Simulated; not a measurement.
# A crystal of cell content C12H12S12 at more than one level of theory

Plane-wave PAW calculations, scalar-relativistic unless spin-orbit coupling is named; Γ-centred meshes, relaxations with the symmetry kept. Pressure is positive in compression. No spin polarisation at the first level.

Settings: cutoff 420 eV, Γ-centred mesh 4×4×4 on the computed 36-atom cell, Gaussian smearing of 0.02 eV; no spin polarisation.

Structure relaxed with PBE+D3(BJ):

```cif
data_structure
_symmetry_space_group_name_H-M 'P 1'
_symmetry_Int_Tables_number 1
_cell_length_a 8.0284
_cell_length_b 6.0126
_cell_length_c 10.0350
_cell_angle_alpha 90.000
_cell_angle_beta 101.187
_cell_angle_gamma 90.000
_cell_volume 475.20
loop_
_atom_site_label
_atom_site_type_symbol
_atom_site_fract_x
_atom_site_fract_y
_atom_site_fract_z
_atom_site_occupancy
H1 H 0.02057 0.21859 0.42486 1
H2 H 0.97943 0.71859 0.07514 1
H3 H 0.97943 0.78141 0.57514 1
H4 H 0.02057 0.28141 0.92486 1
H5 H 0.50026 0.61890 0.59315 1
H6 H 0.49974 0.11890 0.90685 1
H7 H 0.49974 0.38110 0.40685 1
H8 H 0.50026 0.88110 0.09315 1
H9 H 0.50990 0.98136 0.69264 1
H10 H 0.49010 0.48136 0.80736 1
H11 H 0.49010 0.01864 0.30736 1
H12 H 0.50990 0.51864 0.19264 1
C1 C 0.07000 0.06033 0.47211 1
C2 C 0.93000 0.56033 0.02789 1
C3 C 0.93000 0.93967 0.52789 1
C4 C 0.07000 0.43967 0.97211 1
C5 C 0.38903 0.72619 0.56790 1
C6 C 0.61097 0.22619 0.93210 1
C7 C 0.61097 0.27381 0.43210 1
C8 C 0.38903 0.77381 0.06790 1
C9 C 0.39335 0.92960 0.62432 1
C10 C 0.60665 0.42960 0.87568 1
C11 C 0.60665 0.07040 0.37568 1
C12 C 0.39335 0.57040 0.12432 1
S1 S 0.14351 0.90729 0.33692 1
S2 S 0.85649 0.40729 0.16308 1
S3 S 0.85649 0.09271 0.66308 1
S4 S 0.14351 0.59271 0.83692 1
S5 S 0.22420 0.62002 0.44380 1
S6 S 0.77580 0.12002 0.05620 1
S7 S 0.77580 0.37998 0.55620 1
S8 S 0.22420 0.87998 0.94380 1
S9 S 0.24766 0.14602 0.60489 1
S10 S 0.75234 0.64602 0.89511 1
S11 S 0.75234 0.85398 0.39511 1
S12 S 0.24766 0.35398 0.10489 1
```

**Question.** What changes with PBE (relaxed anew)?

**Answer.**
```tsv
level	cell	cutoff (eV)	k mesh	primitive cell	V (Å³/atom)	P (GPa; residual where relaxed)	gap on mesh (eV)
PBE+D3(BJ)	relaxed	420	4×4×4	a = 8.03 Å, b = 6.01 Å, c = 10.03 Å, α = 90.00°, β = 101.19°, γ = 90.00°	13.2	-0.01	2.23
PBE	relaxed	420	4×4×4	a = 8.49 Å, b = 6.56 Å, c = 11.90 Å, α = 90.00°, β = 107.22°, γ = 90.00°	17.6	0.01	2.56
```

The volumes differ by 33 %: in a crystal of weakly bound units the cell follows the treatment of dispersion, and a level without it swells.

The start is a cell measured at 293 K (doi:10.1107/S0108270197002230), with 13.81 Å³ an atom; a static calculation leaves out thermal expansion, so the difference isn't the functional's error alone.

Cost: 2 runs of about 2.2 core-hours in all, on Arm Neoverse V1 (shared hosts).